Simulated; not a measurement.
Ti2O:

```
Ti O
1.0
     2.91940    0.00000    0.00000
    -1.45970    2.52827    0.00000
     0.00000    0.00000    4.71300
Ti O
2 1
Direct
  0.33333 0.66667 0.72126
  0.66667 0.33333 0.27874
  0.00000 0.00000 0.00000
```

```yaml
Program: an electronic-structure code
Task: relaxation of cell and atoms
Functional: revPBE
Potentials_or_basis: built-in PAW
Cutoff: "420 eV (not typed: the program's choice for these potentials)"
k_mesh: 10 × 10 × 6
Occupations: fermi-dirac, width 0.05 eV
Spin: no spin polarisation
```

At the start: volume 11.60 Å³/atom.

How do energy, volume and symmetry change on relaxing?

It ends after 9 steps and the volume is 12.52 Å³/atom (+8.0 %); space group P-3m1 (No. 164, to 0.05 Å).

The path:
```tsv
step	energy change (eV)	largest force (eV/Å)	volume (Å³)
1	0.0000	1.0199	34.79
2	-0.1311	0.4418	38.44
3	-0.1636	0.1325	37.66
4	-0.1651	0.0130	37.61
5	-0.1656	0.0031	37.47
6	-0.1656	0.0003	37.49
7	-0.1736	0.0009	37.49
8	-0.1735	0.0001	37.56
9	-0.1736	0.0000	37.56
```

Final structure:
```
CELL_PARAMETERS angstrom
2.99125 0.00000 0.00000
-1.49563 2.59050 0.00000
0.00000 0.00000 4.84735
ATOMIC_POSITIONS crystal
Ti 0.33333 0.66667 0.73226
Ti 0.66667 0.33333 0.26774
O 0.00000 0.00000 0.00000
```

Caveat: the plane-wave basis is chosen anew once the cell has moved, so the energies of steps on either side of that aren't comparable; the pressure holds a Pulay correction of +0.3 GPa for the finite cutoff; the PAW data sets come from PBE, with cores solved anew for the run's functional, which leaves a small shift of forces and pressure.

Run time: the revPBE cell relaxation behind this (3 atoms in its input) needed 33 s of wall time on 2 threads of Intel Xeon at 2.5 GHz (Skylake/Cascade Lake), with a peak memory of 0.39 GiB. Launch command: `dft run input.yaml --threads 2 --pin off --max-ram 5632MiB --backend cpu --events-out ev --progress --plain --runs-dir out`. The host was shared, so the time is rough. The program was a development build.
